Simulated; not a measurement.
## Ho on a Y site in Cs2LiYCl6: two starts of the same cell (charge -1)

Computed with a plane-wave PAW code (scalar-relativistic, PAW set soft_2): PBEsol+U (Ho 4 eV), collinear spin, 420 eV cutoff, k-mesh 2×2×2 shifted by half a step.

The host crystal:

```
Cs Li Y Cl
1.0
     0.00000    5.18249    5.18249
     5.18249    0.00000    5.18249
     5.18249    5.18249    0.00000
Cs Li Y Cl
2 1 1 6
Direct
  0.75000 0.75000 0.75000
  0.25000 0.25000 0.25000
  0.50000 0.50000 0.50000
  0.00000 0.00000 0.00000
  0.74819 0.25181 0.25181
  0.25181 0.25181 0.74819
  0.25181 0.74819 0.74819
  0.25181 0.74819 0.25181
  0.74819 0.25181 0.74819
  0.74819 0.74819 0.25181
```

The dopant sits at (0.000, 0.000, 0.000) in fractions of that cell, in a supercell of 20 atoms (matrix rows [[0,1,-1],[1,0,0],[1,-1,-1]]). It takes 1 of 2 such atoms, so the crystal is heavily doped. Both runs start Ho with the same moment, and its neighbours at different places; then the atoms relax.

```
                                    start  starting moment on Ho (μB)  final moment along the start's (μB)  moment of the cell (μB)  4f electrons (Löwdin, with covalent weight)  nearest neighbours (Å)  gap on the mesh (eV)  carrier in a band of the host
         first (2.60 Å to the neighbours)                           4                                 2.99                     3.00                                         11.0    6 Cl at 2.70 to 2.72                  0.82                             no
second (2.60 to 2.62 Å to the neighbours)                           4                                 2.99                     3.00                                         11.0    6 Cl at 2.70 to 2.72                  1.01                             no
```

Which start ends lower?

The second start, by 0.09 eV for the cell. Both end with about the same moment, which matches Ho2+ (4f11), so they differ in the filling of the shell or in the atoms' places. A self-consistent run keeps the valence or shell filling that it falls into, so several starts are needed, and a third could lie lower still.

Caveats: open f or d shells may hold a state above the lowest; the supercell is small; the atoms kept the symmetry of the start, so a distorted state could lie lower; a known weakness of the program can leave open 4f or 5f shells on a higher state.

Run times: 7 of the runs behind this took 1 to 73 s of wall time each (median 15 s), on 8 threads of Arm Neoverse V2. Of these: PBEsol single point (20 atoms), 1 s; PBEsol cell relaxation (10 atoms), 7.1 s; PBEsol+U relaxation (3 runs, 20 atoms), 15 to 23 s each; PBEsol phonon run, 73 s. Launch command: `dft run input.yaml --threads 8 --pin off --max-ram 16384MiB --backend cpu --events-out ev --progress --plain --runs-dir out`. Each time covers all that its run computed. The machines were shared, so the times are rough. The program was a development build.
